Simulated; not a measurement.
Runs of the program on PbClF (Matlockite). It takes space group P4/nmm (No. 129, tetragonal). The conventional cell has a = 4.106 Å, b = 4.106 Å, c = 7.230 Å, α = 90.00°, β = 90.00°, γ = 90.00°. Pb (site symmetry 4mm) has 4 F at 2.51 Å as nearest neighbours. Cl (site symmetry 4mm) is surrounded by 5 Pb at 3.10 to 3.25 Å and 4 F at 3.26 Å. F (site symmetry -4m2) has 4 Pb at 2.51 Å as nearest neighbours.

```tsv
task	level	cell	cutoff (eV)	points for each segment of the path	gap on the mesh (eV)	pressure (GPa)	relaxed volume (Å³/atom)	largest force (eV/Å)
band structure	LDA	as given	420	14	3.10	(a)	-	0.19
band structure	r2SCAN	as given	500	14	3.82	0.7	-	0.33
relaxation of cell and atoms	PBEsol	relaxed	420	-	3.35	0.0	19.84	-
relaxation of cell and atoms	LDA	relaxed	420	-	3.22	0.0	(b)	-
band structure	PBEsol	as given	420	14	3.22	-0.7	-	0.36
```

Alike in all rows: potentials or basis built-in PAW; no spin polarisation; k mesh 7 × 7 × 4; smearing fermi-dirac 0.05 eV.

Question: Fill in the values left out.

Answer: (a) -3.5; (b) 18.99.

Caveats: spin-orbit coupling is left out, which as a rule narrows the gap of such compounds by several tenths of an eV; the PAW data sets come from PBE, with cores solved anew for the run's functional, which leaves a small shift of forces and pressure; odd divisions of the mesh miss points on the zone boundary, where band edges often lie, so the gap on the mesh can be too wide (some runs); the plane-wave basis is chosen anew once the cell has moved, so the energies of steps on either side of that aren't comparable (some runs).

A k mesh can miss the band edges, and the runs leave out spin-orbit coupling on Pb.

Runs at the PBE level aren't shown here.

Wall-clock times with 6 atoms in the input: PBEsol band structure, 30 s; LDA band structure, 40 s; r2SCAN band structure, 70 s; PBEsol cell relaxation, 93 s; LDA cell relaxation, 1.8 min. They ran on 2 threads of Intel Xeon at 2.5 GHz (Skylake/Cascade Lake). Launch command: `dft run input.yaml --threads 2 --pin off --max-ram 5632MiB --backend cpu --events-out ev --progress --plain --runs-dir out`. Each time covers all that its run computed. The hosts were shared, and the program was a development build.
